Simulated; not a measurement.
# SrC2: pressure against volume

SrC2, I4/mmm, a = 4.050 Å, c = 6.744 Å. The structure is a COD entry; whether it is the stable form wasn't checked. The program: PBEsol, PAW, 420 eV, Γ-centred 10×10×10 mesh on 3 atoms, Gaussian smearing 0.02 eV; no spin polarisation. Shape and atoms are relaxed at each volume; pressure is positive in compression.

```
V (Å³/atom) P (GPa)
     17.331     3.66
     17.884     1.68
     18.437     0.00
     18.991    -1.43
     19.544        ?
```

**Question.** Take V0 = 18.437 Å³/atom, fit the third-order Birch–Murnaghan form to the other rows, and predict the missing pressure.

**Answer.** With the Eulerian strain f = ½[(V0/V)^(2/3) − 1] and y = P/[3f(1 + 2f)^(5/2)], the form is the line y = B0 + 1.5 B0 (B0′ − 4) f. Rows (f, y): 0.02105, 52.3; 0.01025, 51.9; -0.00977, 51.3. Means f = 0.007177, y = 51.833; Σ(Δf)² = 0.0004891, ΣΔfΔy = 0.01572; the slope is their ratio. y = 51.60 + 32.13 f GPa, so B0 = 51.6 GPa and B0′ = 4 + 2 × (32.13)/(3 × 51.60) = 4.42. At V = 19.544, f = -0.01906, y = 50.99 and P = -2.65 GPa. The run gave -2.63 GPa, so the fit is 0.02 GPa too low, a small miss on the scale of the series. The form still works here, 33 % of the fitted range beyond its end.

Wall times with 3 atoms in the input, where recorded: PBEsol fixed-volume relaxation (4 runs), 19 to 20 s each on one thread of Arm Neoverse V2; PBEsol cell relaxation, 35 s on one thread of Arm Neoverse N1. Each time covers all that its run computed. The hosts were shared, and the program was a development build.
